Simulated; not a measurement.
SnP: convergence with cutoff

Input of the first run (cutoff 80 eV); the others differ in this setting and in those tied to it:

input.yaml

```yaml
crystal:
  lattice:
    - [0.0, 2.7793363473, 2.7793363473]
    - [2.7793363473, 0.0, 2.7793363473]
    - [2.7793363473, 2.7793363473, 0.0]
  atoms:
    - { symbol: Sn, position: [0.5, 0.5, 0.5] }
    - { symbol: P, position: [0.0, 0.0, 0.0] }
kpoints:
  mp_grid: { grid: [8, 8, 8] }
scf:
  occupations: { method: fermi_dirac, width: 0.05 }
hamiltonian:
  xc: pbesol
  pseudopotentials: { kind: all_electron, lapw: { basis_error: 0.001 } }
output:
  forces: true
  stress: true
  eigenvalues: true
basis:
  ecutwfc: 80
```

Potentials or basis: all-electron LAPW, scalar-relativistic.

The run is started by

```sh
$ dft run input.yaml --threads 1 --pin off --max-ram 3072MiB --backend cpu --events-out ev --progress --plain --runs-dir out
```

The cell comes from a database or a generator and needn't be the stable form of this composition.

Hardware: 1 thread of Intel(R) Xeon(R) Platinum 8488C (Sapphire Rapids) (shared host).

```
cutoff  energy less the tightest run, at zero smearing (meV/atom)  pressure (GPa)  SCF cycles  CPU time (s)  peak memory (GiB)
 80 eV                                                      85.42           -1.31           8           3.6               0.29
110 eV                                                      14.29           -1.84           8           4.2                0.3
140 eV                                                       3.00           -1.94           9           4.5                0.3
180 eV                                                       0.45           -1.96           9           4.5               0.31
230 eV                                                       0.04           -1.96           9           5.9                0.3
290 eV                                                       0.00           -1.96           9           7.8               0.35
360 eV                                                       0.00           -1.96           9            11               0.39
450 eV                                                       0.00           -1.96           9            17               0.53
560 eV                                                       0.00           -1.96           9            22               0.68
```

Against the tightest run, the energy stays within 1 meV/atom from 180 eV on; the pressure stays within 0.1 GPa from 140 eV on. The tightest run that finished is the yardstick and may itself not be fully converged.
